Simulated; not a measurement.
# How much do the gradients of Na2Al2B2O7 depend on the method?

Cell: a computed structure from the Materials Project (it need not be an observed phase).

Space group Cc (No. 9); a = 4.8888, b = 8.4124, c = 15.5749 Å, β = 90.09°.

| site | Wyckoff | site symmetry | x | y | z |
| --- | --- | --- | --- | --- | --- |
| Na1 | 4a | 1 | 0.9986 | 0.9996 | 0.5000 |
| Na3 | 4a | 1 | 0.0058 | 0.9983 | 0.7500 |
| Al5 | 4a | 1 | 0.4917 | 0.8307 | 0.1389 |
| Al7 | 4a | 1 | 0.4930 | 0.1700 | 0.8611 |
| B9 | 4a | 1 | 0.4978 | 0.8339 | 0.6041 |
| B11 | 4a | 1 | 0.4974 | 0.1662 | 0.3959 |
| O13 | 4a | 1 | 0.4683 | 0.1777 | 0.7500 |
| O15 | 4a | 1 | 0.3733 | 0.0186 | 0.3946 |
| O16 | 4a | 1 | 0.3391 | 0.3025 | 0.3919 |
| O17 | 4a | 1 | 0.7790 | 0.1776 | 0.4012 |
| O21 | 4a | 1 | 0.6222 | 0.9815 | 0.6077 |
| O22 | 4a | 1 | 0.6563 | 0.6983 | 0.5987 |
| O23 | 4a | 1 | 0.2155 | 0.8228 | 0.6059 |

One atom of each set is listed; the run and its k-mesh use a cell of 26 atoms with edges of 4.86, 4.86, 15.57 Å.

First run. Method: Kohn–Sham DFT, PBE, plane waves and PAW, scalar-relativistic, 420 eV cutoff, Γ-centred 5×5×2 k-points, Fermi–Dirac smearing 0.02 eV.

| site | V_zz (10²¹ V/m²) | η |
| --- | --- | --- |
| Na1 | -0.94 | 0.30 |
| Na3 | -0.34 | 0.93 |
| Al5 | -0.37 | 0.53 |
| Al7 | -0.36 | 0.53 |
| B9 | 2.50 | 0.02 |
| B11 | 2.50 | 0.01 |
| O13 | 3.53 | 0.12 |
| O15 | 6.75 | 0.71 |
| O16 | 6.76 | 0.65 |
| O17 | 6.87 | 0.69 |
| O21 | 6.70 | 0.67 |
| O22 | 6.76 | 0.69 |
| O23 | 6.92 | 0.69 |

Second run. The same atoms and settings, except that the functional is r2SCAN and the cutoff is 500 eV.

Problem. Given the first result, estimate the second.

Solution. 

| site | V_zz | η | change of V_zz |
| --- | --- | --- | --- |
| Na1 | -0.97 | 0.31 | -0.03 |
| Na3 | -0.37 | 0.85 | -0.03 |
| Al5 | -0.39 | 0.50 | -0.02 |
| Al7 | -0.37 | 0.50 | -0.01 |
| B9 | 2.64 | 0.02 | +0.14 |
| B11 | 2.64 | 0.01 | +0.14 |
| O13 | 3.21 | 0.10 | -0.32 |
| O15 | 6.75 | 0.74 | 0.00 |
| O16 | 6.77 | 0.69 | +0.01 |
| O17 | 6.90 | 0.71 | +0.03 |
| O21 | 6.71 | 0.71 | +0.01 |
| O22 | 6.79 | 0.72 | +0.03 |
| O23 | 6.93 | 0.72 | +0.01 |

The largest change of V_zz is on O13, from 3.53 to 3.21. In per cent, |V_zz| changes by +3 on Na, +6 on B, -9 to +1 on O (all sites that start above 0.5).

For the second run: At this cell the principal stresses reach 5 GPa in size with r2SCAN, which can matter for small gradients. The largest force is 0.3 eV/Å, so the atoms aren't at the calculated equilibrium and relaxing them would move these values. With these PAW files V_zz is typically within 2 to 3 % of all-electron values, but misses above 10 % occur on Al.

Time and hardware: of two timed runs behind this (inputs of 26 atoms), the shorter took 3.2 min of wall time and the longer 4.9 min, on one thread of Arm Neoverse N1. Launch command: `dft run input.yaml --threads 1 --pin off --max-ram 2560MiB --backend cpu --events-out ev --progress --plain --runs-dir out`. The hosts were shared, and the program was a development build.
